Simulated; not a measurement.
Molecular dynamics on a 2×2×1 supercell (16 atoms) of PtSb (P6_3/mmc), relaxed with r2SCAN. Forces come from PBE in a plane-wave code: Langevin thermostat and barostat (NPT), 100 K, steps of 3 fs. Spin polarisation is off, nuclei are classical, and the run is far too short for thermal averages.

```yaml
crystal:
  lattice:
    - [8.312105188, 0.0, 0.0]
    - [-4.156052594, 7.1984942517, 0.0]
    - [0.0, 0.0, 5.582849134]
  atoms:
    - { symbol: Sb, position: [0.1666666667, 0.3333333333, 0.25] }
    - { symbol: Sb, position: [0.3333333333, 0.1666666667, 0.75] }
    - { symbol: Pt, position: [0.0, 0.0, 0.0] }
    - { symbol: Pt, position: [0.0, 0.0, 0.5] }
    - { symbol: Sb, position: [0.1666666667, 0.8333333333, 0.25] }
    - { symbol: Sb, position: [0.3333333333, 0.6666666667, 0.75] }
    - { symbol: Pt, position: [0.0, 0.5, 0.0] }
    - { symbol: Pt, position: [0.0, 0.5, 0.5] }
    - { symbol: Sb, position: [0.6666666667, 0.3333333333, 0.25] }
    - { symbol: Sb, position: [0.8333333333, 0.1666666667, 0.75] }
    - { symbol: Pt, position: [0.5, 0.0, 0.0] }
    - { symbol: Pt, position: [0.5, 0.0, 0.5] }
    - { symbol: Sb, position: [0.6666666667, 0.8333333333, 0.25] }
    - { symbol: Sb, position: [0.8333333333, 0.6666666667, 0.75] }
    - { symbol: Pt, position: [0.5, 0.5, 0.0] }
    - { symbol: Pt, position: [0.5, 0.5, 0.5] }
kpoints:
  mp_grid: { grid: [3, 3, 2] }
hamiltonian:
  xc: pbe
scf:
  occupations: { method: fermi_dirac, width: 0.02 }
md:
  ensemble: npt_langevin
  temperature: 100
  timestep: 3.0
  n_steps: 40
  initial_velocities: maxwell_boltzmann
  seed: 3636
```

Command: `dft run input.yaml --threads 4 --pin off --max-ram 3686MiB --backend cpu --events-out ev --progress --plain --runs-dir out`. It ended after 7.6 min on 4 threads of Arm Neoverse N1, on a shared host, load about 0.7 per core; peak host memory 1.8 GiB.

```
step  t (fs)  T (K)  free energy F from step 0 (meV/atom)  kinetic energy (meV/atom)  pressure (GPa)  volume (Å³/atom)  largest force (eV/Å)
   0       0     94                                   0.0                       12.1            3.12             20.88                  0.00
   1       3     95                                   0.0                       12.3            3.09             20.88                  0.06
   2       6    114                                  -0.1                       14.7            3.00             20.90                  0.11
   3       9    109                                  -0.3                       14.1            2.79             20.93                  0.17
   4      12    114                                  -0.5                       14.8            2.50             20.97                  0.22
   5      15    104                                  -0.6                       13.4            2.18             21.02                  0.26
   6      18    102                                  -0.6                       13.1            1.81             21.08                  0.32
   7      21    102                                  -0.5                       13.2            1.38             21.15                  0.36
   8      24     95                                  -0.1                       12.3            0.91             21.23                  0.40
   9      27     96                                   0.5                       12.4            0.45             21.31                  0.43
  10      30     88                                   1.3                       11.3            0.00             21.38                  0.47
  11      33     80                                   2.4                       10.4           -0.44             21.46                  0.52
  12      36     69                                   3.6                        9.0           -0.87             21.54                  0.56
  13      39     63                                   4.8                        8.1           -1.24             21.61                  0.58
  14      42     50                                   6.0                        6.5           -1.56             21.66                  0.61
  15      45     43                                   7.2                        5.6           -1.81             21.71                  0.63
  16      48     40                                   8.1                        5.2           -2.00             21.75                  0.65
  17      51     40                                   8.9                        5.1           -2.15             21.78                  0.66
  18      54     41                                   9.5                        5.3           -2.25             21.80                  0.66
```

The temperature starts at 94 K, is lowest at step 17 (40 K, 51 fs) and ends at 41 K. The thermostat hasn't had time to restore it. The atoms start on their lattice sites with kinetic energy alone, so much of it first passes into potential energy. The job's limit cut the run after 18 of 40 steps.

Positions (Å) and forces (eV/Å) at step 18:
```
cell (Å): 8.432 0.000 0.000; -4.216 7.303 0.000; 0.000 0.000 5.664
Sb  -0.023   2.419   1.412     0.229   0.167  -0.095
Sb   2.084   1.227   4.256     0.130  -0.006  -0.030
Pt   0.035   0.033  -0.025    -0.333  -0.134   0.186
Pt   0.021   0.027   2.820    -0.174  -0.143   0.043
Sb  -2.080   6.104   1.417    -0.277  -0.222  -0.031
Sb  -0.024   4.902   4.166     0.164  -0.477   0.430
Pt  -2.115   3.657   0.009    -0.091   0.170  -0.124
Pt  -2.087   3.584   2.828    -0.289   0.394   0.026
Sb   4.203   2.385   1.373     0.030   0.376   0.192
Sb   6.255   1.255   4.268     0.552  -0.249   0.042
Pt   4.208  -0.020   0.001     0.050  -0.011   0.273
Pt   4.199   0.016   2.874    -0.005   0.015  -0.432
Sb   2.118   6.126   1.504    -0.010  -0.322  -0.402
Sb   4.176   4.891   4.275     0.296  -0.147  -0.084
Pt   2.126   3.624  -0.006    -0.208   0.294   0.155
Pt   2.110   3.608   2.832    -0.066   0.294  -0.149
```
